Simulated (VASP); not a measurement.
The system is ScF3.

```
CELL_PARAMETERS angstrom
4.01245 0.00000 0.00000
0.00000 4.01245 0.00000
0.00000 0.00000 4.01245
ATOMIC_POSITIONS crystal
Sc 0.00000 0.00000 0.00000
F 0.00000 0.00000 0.50000
F 0.00000 0.50000 0.00000
F 0.50000 0.00000 0.00000
```

* Program: VASP 6.6.1
* Task: relaxation of cell and atoms
* Functional: vdW-DF-cx
* Potentials or basis: VASP PAW PBE potentials, release 64 (Sc_sv, F)
* Cutoff: 600 eV
* k mesh: 7 × 7 × 7
* Occupations: fermi-dirac, width 0.05 eV
* Spin: no spin polarisation

At the start: pressure 2.1 GPa; volume 16.15 Å³/atom.

**Question.** How do energy, volume and symmetry change on relaxing?

**Answer.** Over 3 steps the energy falls by 2.3 meV/atom and the volume is 16.51 Å³/atom (+2.2 %); space group Pm-3m (No. 221, to 0.05 Å).

Step by step:
```tsv
step	energy change (eV)	largest force (eV/Å)	pressure (GPa)	volume (Å³)
1	0.0000	0.0000	2.12	64.60
2	-0.0079	0.0000	-0.80	66.62
3	-0.0094	0.0000	-0.01	66.03
```

Final structure:
```
Sc F
1.0
     4.04194    0.00000    0.00000
     0.00000    4.04194    0.00000
     0.00000    0.00000    4.04194
Sc F
1 3
Direct
  0.00000 0.00000 0.00000
  0.00000 0.00000 0.50000
  0.00000 0.50000 0.00000
  0.50000 0.00000 0.00000
```

Caveat: the PAW data sets were made with another functional, which shifts forces and pressure a little.

Cost: the vdW-DF-cx cell relaxation behind this (4 atoms in its input) took 99 s of wall time on one MPI rank of Intel Xeon Platinum 8488C (Sapphire Rapids). The command was `mpirun -np 1 vasp_std > vasp.out`. The host was shared with other jobs.
